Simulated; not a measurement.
# C: LDA, GGA and meta-GGA on one cell

How much do pressure and electronic structure of C hang on the functional? The cell is held and solved under LDA, PBEsol, r²SCAN. Some runs scale the volume too.

Program: an electronic-structure code. Level of theory: DFT, scalar-relativistic, functionals as named in each step. These are calculated values, not measurements.

### 1 The starting structure

It takes space group Fd-3m (No. 227, cubic). The conventional cell has a = 3.567 Å, b = 3.567 Å, c = 3.567 Å, α = 90.00°, β = 90.00°, γ = 90.00°. C (site symmetry -43m) is surrounded by 4 C at 1.54 Å.

As a file:

```cif
data_structure
_symmetry_space_group_name_H-M 'Fd-3m:1'
_symmetry_Int_Tables_number 227
_cell_length_a 3.5668
_cell_length_b 3.5668
_cell_length_c 3.5668
_cell_angle_alpha 90.000
_cell_angle_beta 90.000
_cell_angle_gamma 90.000
_cell_volume 45.38
loop_
_atom_site_label
_atom_site_type_symbol
_atom_site_symmetry_multiplicity
_atom_site_Wyckoff_symbol
_atom_site_fract_x
_atom_site_fract_y
_atom_site_fract_z
_atom_site_occupancy
C1 C 8 a 0.50000 0.00000 0.50000 1
```

The file gives the conventional cell by its symmetry; the runs use the cell typed in the input.

Atoms are numbered in the order of the input: C1, C2.

### 2 LDA, LAPW

Input file input.yaml:

```yaml
crystal:
  lattice:
    - [0.0, 1.7834, 1.7834]
    - [1.7834, 0.0, 1.7834]
    - [1.7834, 1.7834, 0.0]
  atoms:
    - { symbol: C, position: [0.5, 0.5, 0.5] }
    - { symbol: C, position: [0.75, 0.75, 0.75] }
kpoints:
  mp_grid: { grid: [20, 20, 20] }
  band_path:
    path:
      - [0.0, 0.0, 0.0]
      - [0.5, 0.0, 0.5]
      - [0.625, 0.25, 0.625]
      - [0.375, 0.375, 0.75]
      - [0.0, 0.0, 0.0]
      - [0.5, 0.5, 0.5]
      - [0.5, 0.25, 0.75]
      - [0.5, 0.0, 0.5]
    npoints: 5
scf:
  occupations: { method: fermi_dirac, width: 0.08 }
hamiltonian:
  xc: lda
  pseudopotentials: { kind: all_electron, lapw: { basis_error: 0.0005 } }
output:
  forces: true
  stress: true
  eigenvalues: true
```

### 3 LDA, PAW

input.yaml: that of step 2 with these lines changed.

```diff
@@ -25,3 +25,3 @@
   xc: lda
-  pseudopotentials: { kind: all_electron, lapw: { basis_error: 0.0005 } }
+  pseudopotentials: { kind: paw }
 output:
@@ -30 +30,2 @@
   eigenvalues: true
+  efg: { contact_densities: true }
```

### 4 LDA, LAPW, volume × 0.96

Input file input.yaml:

```yaml
crystal:
  lattice:
    - [0.0, 1.7592970453, 1.7592970453]
    - [1.7592970453, 0.0, 1.7592970453]
    - [1.7592970453, 1.7592970453, 0.0]
  atoms:
    - { symbol: C, position: [0.5, 0.5, 0.5] }
    - { symbol: C, position: [0.75, 0.75, 0.75] }
kpoints:
  mp_grid: { grid: [20, 20, 20] }
scf:
  occupations: { method: fermi_dirac, width: 0.08 }
hamiltonian:
  xc: lda
  pseudopotentials: { kind: all_electron, lapw: { basis_error: 0.0005 } }
output:
  forces: true
  stress: true
  eigenvalues: true
```

### 5 LDA, PAW, volume × 0.96

input.yaml: that of step 4 with these lines changed.

```diff
@@ -14,3 +14,3 @@
   xc: lda
-  pseudopotentials: { kind: all_electron, lapw: { basis_error: 0.0005 } }
+  pseudopotentials: { kind: paw }
 output:
@@ -19 +19,2 @@
   eigenvalues: true
+  efg: { contact_densities: true }
```

### 6 PBEsol, LAPW

Input file input.yaml:

```yaml
crystal:
  lattice:
    - [0.0, 1.7834, 1.7834]
    - [1.7834, 0.0, 1.7834]
    - [1.7834, 1.7834, 0.0]
  atoms:
    - { symbol: C, position: [0.5, 0.5, 0.5] }
    - { symbol: C, position: [0.75, 0.75, 0.75] }
kpoints:
  mp_grid: { grid: [20, 20, 20] }
  band_path:
    path:
      - [0.0, 0.0, 0.0]
      - [0.5, 0.0, 0.5]
      - [0.625, 0.25, 0.625]
      - [0.375, 0.375, 0.75]
      - [0.0, 0.0, 0.0]
      - [0.5, 0.5, 0.5]
      - [0.5, 0.25, 0.75]
      - [0.5, 0.0, 0.5]
    npoints: 5
scf:
  occupations: { method: fermi_dirac, width: 0.08 }
hamiltonian:
  xc: pbesol
  pseudopotentials: { kind: all_electron, lapw: { basis_error: 0.0005 } }
output:
  forces: true
  stress: true
  eigenvalues: true
```

### 7 PBEsol, PAW

input.yaml: that of step 6 with these lines changed.

```diff
@@ -25,3 +25,3 @@
   xc: pbesol
-  pseudopotentials: { kind: all_electron, lapw: { basis_error: 0.0005 } }
+  pseudopotentials: { kind: paw }
 output:
@@ -30 +30,2 @@
   eigenvalues: true
+  efg: { contact_densities: true }
```

### 8 r²SCAN, LAPW

input.yaml: that of step 7 with these lines changed.

```diff
@@ -24,4 +24,4 @@
 hamiltonian:
-  xc: pbesol
-  pseudopotentials: { kind: paw }
+  xc: r2scan
+  pseudopotentials: { kind: all_electron, lapw: { basis_error: 0.0005 } }
 output:
@@ -30,2 +30 @@
   eigenvalues: true
-  efg: { contact_densities: true }
```

### 9 r²SCAN, PAW

input.yaml: that of step 8 with these lines changed.

```diff
@@ -25,3 +25,3 @@
   xc: r2scan
-  pseudopotentials: { kind: all_electron, lapw: { basis_error: 0.0005 } }
+  pseudopotentials: { kind: paw }
 output:
@@ -30 +30,2 @@
   eigenvalues: true
+  efg: { contact_densities: true }
```

(Steps that only read results are left out.)

What does the calculation give? Wanted: pressure, LDA; pressure, PBEsol; pressure, r²SCAN; pressure, LDA, LAPW, volume × 0.96; gap, LDA; gap, PBEsol; gap, r²SCAN.

As calculated:

```
                          quantity       value
              pressure, LDA (LAPW)  -13.00 GPa
           pressure, PBEsol (LAPW)   -4.80 GPa
           pressure, r²SCAN (LAPW)   -2.64 GPa
pressure, LDA, LAPW, volume × 0.96    5.48 GPa
                          gap, LDA     4.11 eV
                       gap, PBEsol     4.02 eV
                       gap, r²SCAN     4.35 eV
```

**Reading.** LAPW pressures run LDA (-13.0 GPa) < PBEsol (-4.8 GPa) < r²SCAN (-2.6 GPa); a lower pressure means a smaller equilibrium volume. Gaps: PBEsol 4.02, LDA 4.11, r²SCAN 4.35 eV. These are Kohn-Sham gaps; semilocal ones mostly lie below the measured gap. A straight line through the two LDA volumes puts zero pressure near 5.51 Å³/atom. Over the pairs set side by side here (LDA, LDA, PBEsol, r²SCAN), PAW stays within 0.20 GPa of LAPW.

Run times: 8 timed runs behind this (inputs of 2 atoms) took 1.5 to 13 s of wall time each (median 7.4 s), on one thread (processor not recorded). The program was a development build.
